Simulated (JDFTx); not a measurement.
Wanted: the native input for a JDFTx 1.7.0 (patched build) run.

* Task: relaxation of cell and atoms
* Functional: RPBE
* Potentials or basis: PseudoDojo-SR-PBE-0.5-standard
* Cutoff: 1116 eV
* Density cutoff: 8925 eV
* k mesh: 10 × 10 × 8
* Occupations: fermi-dirac, width 0.05 eV
* Spin: no spin polarisation
* Bands: 15
* Density cutoff over wavefunction cutoff: 8
* Max SCF steps: 100
* SCF threshold on the energy: 1e-09 Ha
* Solver of the electrons: scf
* Further solve for the empty bands: no

The system is NbB2.

```xyz
3
Lattice="3.0860 0.0000 0.0000 -1.5430 2.6726 0.0000 0.0000 0.0000 3.3060" Properties=species:S:1:pos:R:3 pbc="T T T"
Nb    0.0000    0.0000    0.0000
B     1.5430    0.8909    1.6530
B     0.0000    1.7817    1.6530
```

These files were run (other wordings do the same):

NbB2.in

```
lattice \
    5.8316948206    -2.9158474103     0.0000000000 \
    0.0000000000     5.0503958618     0.0000000000 \
    0.0000000000     0.0000000000     6.2474345680
coords-type Cartesian
ion Nb     0.0000000000     0.0000000000     0.0000000000 1
ion B      2.9158474106     1.6834652871     3.1237172840 1
ion B     -0.0000000003     3.3669305747     3.1237172840 1

ion-species pseudo/Nb.upf
ion-species pseudo/B.upf
elec-cutoff 41 328
elec-ex-corr gga-x-rpbe gga-c-pbe
kpoint-folding 10 10 8
elec-smearing Fermi 0.0018374661
elec-n-bands 15
electronic-SCF nIterations 100 energyDiffThreshold 1e-09
electronic-minimize nIterations 30 energyDiffThreshold 1e-7
forces-output-coords Cartesian
lattice-minimize nIterations 40 energyDiffThreshold 1e-6

dump-name run.$VAR
dump End Ecomponents EigStats BandEigs Kpoints Forces Stress
```

Potentials or basis: PseudoDojo-SR-PBE-0.5-standard.

Run with:

```bash
$ jdftx -c 1 -i NbB2.in -o NbB2.out
```

Results of the run:

* Relaxed volume: 9.35 Å³/atom
* Relaxed cell: a = 3.112 Å, b = 3.112 Å, c = 3.347 Å, α = 90.00°, β = 90.00°, γ = 120.00°
* Space group after relaxing (to 0.05 Å): P6/mmm (No. 191)
* Energy gained by relaxing: 6.9 meV/atom
* Ionic steps: 8
* Pressure after relaxing: 0.0 GPa
* Band gap on the k mesh: none (metal or under the smearing width)
* Loewdin charges: Nb +0.63; B -0.30 e

Caveat: the potentials were made for another functional, which shifts forces and pressure.

Run time: 4.7 min on 1 thread of Intel(R) Xeon(R) Platinum 8488C (Sapphire Rapids) (shared host), peak memory 0.17 GiB.
